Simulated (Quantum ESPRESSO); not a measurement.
NaTiO2:

```xyz
4
Lattice="1.5066 0.8698 5.3990 -1.5066 0.8698 5.3990 0.0000 -1.7397 5.3990" Properties=species:S:1:pos:R:3 pbc="T T T"
Ti    0.0000    0.0000    8.0986
Na    0.0000    0.0000    0.0000
O     0.0000    0.0000    3.8257
O     0.0000    0.0000   12.3714
```

The cell comes from a database or a generator and needn't be the stable form of this composition.

Base run:

```yaml
Program: Quantum ESPRESSO 7.5
Functional: PBEsol
Potentials_or_basis: GBRV 1.5 PBEsol
Cutoff: 612 eV
Density_cutoff: 4898 eV
k_mesh: 8 × 8 × 8
Occupations: fermi-dirac, width 0.05 eV
Spin: no spin polarisation
Hubbard_terms: Ti d U = 6 eV
```

Its results: band gap on the k mesh none (metal or under the smearing width); pressure 1.4 GPa; largest force 0.136 eV/Å.

Problem. The run is repeated on the same cell with these changes: hubbard terms from Ti d U = 6 eV to Ti d U = 8 eV. What comes out?

Solution. Band gap on the k mesh none (metal or under the smearing width); pressure 4.1 GPa; largest force 0.120 eV/Å.

Caveats: an odd number of electrons without spin polarisation forces a metal; a magnetic or distorted state may lie lower; U without spin polarisation on a metal has little footing.

Not every run made on this cell is shown here.

Of two timed runs behind this (inputs of 4 atoms), the shorter took 2.8 min of wall time and the longer 2.9 min, on 2 MPI ranks of Arm Neoverse V2. The hosts were shared with other jobs.
